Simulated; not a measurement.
Y2SiO5: field gradients at two levels of theory

Cell: a computed structure from the Materials Project (it need not be an observed phase), taken as it stands.

Space group P2_1/c (No. 14); a = 9.0369, b = 6.8549, c = 6.6756 Å, β = 105.95°.

```csv
site,Wyckoff,site symmetry,x,y,z
Y1,4e,1,0.8756,0.3614,0.0602
Y5,4e,1,0.4737,0.8746,0.2671
Si,4e,1,0.7998,0.5888,0.5269
O13,4e,1,0.6138,0.1186,0.4392
O14,4e,1,0.6156,0.8648,0.9928
O15,4e,1,0.7916,0.4290,0.3391
O16,4e,1,0.1046,0.2826,0.9807
O18,4e,1,0.1243,0.9507,0.7737
```

One atom of each set is listed.

First run. All values are calculated (DFT, PBE, plane waves and PAW, scalar-relativistic, 420 eV cutoff, Γ-centred 3×3×3 k-points, Fermi–Dirac smearing 0.02 eV), not measured.

```tsv
site	V_zz (10²¹ V/m²)	η
Y1	-8.99	0.41
Y5	-11.36	0.28
Si	2.79	0.87
O13	-0.96	0.90
O14	3.56	0.63
O15	3.60	0.17
O16	4.92	0.56
O18	3.82	0.60
```

Second run. The same atoms and settings, except that the functional is r2SCAN and the cutoff is 500 eV.

(1) What does the second run give?

Answers

(1) 

```csv
site,V_zz,η,change of V_zz
Y1,-9.31,0.41,-0.32
Y5,-11.61,0.28,-0.25
Si,2.84,0.87,+0.05
O13,1.03,0.93,–
O14,3.50,0.67,-0.06
O15,3.62,0.17,+0.02
O16,4.75,0.58,-0.17
O18,3.77,0.62,-0.05
```

The largest change of V_zz along a kept axis is on Y1, from -8.99 to -9.31. In per cent, |V_zz| changes by +2 to +3 on Y, +2 on Si, -4 to +1 on O (all sites that start above 0.5, bar those whose gradient vanishes or changes sign or whose main axis turns by over 40°). On O13 the largest principal value lies along another axis in the second run, so the two V_zz can't be compared directly.

Without spin–orbit coupling (the program notes it for Y) the gradients can shift by some per cent, and by up to a factor of two, as the program warns.
For the first run: At this cell the principal stresses reach 5 GPa in size with PBE, which can matter for small gradients. The largest force is 0.4 eV/Å, so the atoms aren't at the calculated equilibrium and relaxing them would move these values.

Cost: of two timed runs behind this (inputs of 32 atoms), the shorter needed 88 s of wall time and the longer 2.7 min, on one thread of Arm Neoverse V1. Launch command: `dft run input.yaml --threads 1 --pin off --max-ram 2560MiB --backend cpu --events-out ev --progress --plain --runs-dir out`. The hosts were shared, so the times are rough. The program was a development build.
